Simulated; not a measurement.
MnRh: computed properties

Level of theory: DFT PBE, scalar-relativistic, plane waves, PAW.

Settings: cutoff 420 eV, Γ-centred mesh 16×16×12 on the computed 2-atom cell, Gaussian smearing of 0.10 eV; collinear spin from starting moments 3.8 0.6 μB.

The structure is relaxed at this level of theory with its symmetry kept. Whether it is the stable form of this composition wasn't checked.

```cif
data_structure
_symmetry_space_group_name_H-M 'P 1'
_symmetry_Int_Tables_number 1
_cell_length_a 3.0331
_cell_length_b 3.0331
_cell_length_c 3.0311
_cell_angle_alpha 90.000
_cell_angle_beta 90.000
_cell_angle_gamma 90.000
_cell_volume 27.89
loop_
_atom_site_label
_atom_site_type_symbol
_atom_site_fract_x
_atom_site_fract_y
_atom_site_fract_z
_atom_site_occupancy
Mn1 Mn 0.00000 0.00000 0.00000 1
Rh1 Rh 0.50000 0.50000 0.50000 1
```

Problem. Formation energy from the elements' standard states (uncorrected)?

Solution. -0.150 eV/atom.

Problem. Density of states at the Fermi level?

Solution. 1.51 states/eV per cell.

Problem. Löwdin character within 0.5 eV of the Fermi level?

Solution. Rh 4d 52 %, Mn 3d 37 %, unprojected 4 %.

Problem. Bader charges (e)?

Solution. Mn (1 in the cell) 0.72, Rh (1 in the cell) -0.72.

Problem. Total moment?

Solution. 4.09 μB per cell.

Problem. Site moments (μB; atoms counted from 1 over the whole cell)?

Solution. Mn (atom 1) 3.46, Rh (atom 2) 0.54.

Only parallel moments were tried here.

Only this magnetic start was tried.

Cost: 1 run of about 0.61 core-minutes, on Intel Xeon 6975P-C (Granite Rapids) (shared hosts).